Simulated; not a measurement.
## How the vibrations of LiBr change with volume

These are results of DFT PBEsol, scalar-relativistic, plane waves, PAW, not measurements. Plane waves to 420 eV; Γ-centred k mesh 8×8×8; fixed occupations. No spin polarisation. Phonons by linear response, acoustic sum rule imposed.

The cell, relaxed at this level:
```cif
data_structure
_symmetry_space_group_name_H-M 'Fm-3m'
_symmetry_Int_Tables_number 225
_cell_length_a 5.4110
_cell_length_b 5.4110
_cell_length_c 5.4110
_cell_angle_alpha 90.000
_cell_angle_beta 90.000
_cell_angle_gamma 90.000
_cell_volume 158.43
loop_
_atom_site_label
_atom_site_type_symbol
_atom_site_symmetry_multiplicity
_atom_site_Wyckoff_symbol
_atom_site_fract_x
_atom_site_fract_y
_atom_site_fract_z
_atom_site_occupancy
Li1 Li 4 a 0.00000 0.00000 0.00000 1
Br1 Br 4 b 0.50000 0.00000 0.00000 1
```

Cells at 0.98 and 1.02 times the equilibrium volume were relaxed in shape and atoms as far as symmetry leaves them free; γ = −d ln ν / d ln V, modes matched by rank.

Task: Give the optical frequencies at Γ without the LO field (cm⁻¹) at the three volumes and the mode Grüneisen parameters.

Result:
| 0.98 V | V | 1.02 V | γ | degeneracy |
| --- | --- | --- | --- | --- |
| 191 | 179 | 167 | 3.39 | 3 |

Task: What pressures hold the two strained cells, and what bulk modulus follows?

Result: 0.61 GPa at 0.98 V and -0.55 GPa at 1.02 V, so B = −dP/d ln V ≈ 29 GPa.

Task: How does the gap respond?

Result: It is 5.08, 4.99 and 4.90 eV at 0.98, 1 and 1.02 V: dE_g/d ln V = -4.6 eV.

Task: And the dielectric constants (a third of the trace)?

Result: ε∞: 3.60, 3.57, 3.53; ε0: 11.6, 12.6, 13.8, in order of rising volume.

Wall time of the runs, where recorded: PBEsol cell relaxation (2 atoms), 3.1 s on one thread of Arm Neoverse V1; PBEsol single point (2 runs, 2 atoms), 3.4 to 4 s each on one thread (processor not recorded); PBEsol phonon run (3 runs), 52 to 65 s each on one thread (processor not recorded). The times give a sense of scale, and aren't a controlled comparison. Some hosts were shared with other jobs. The program was a development build.
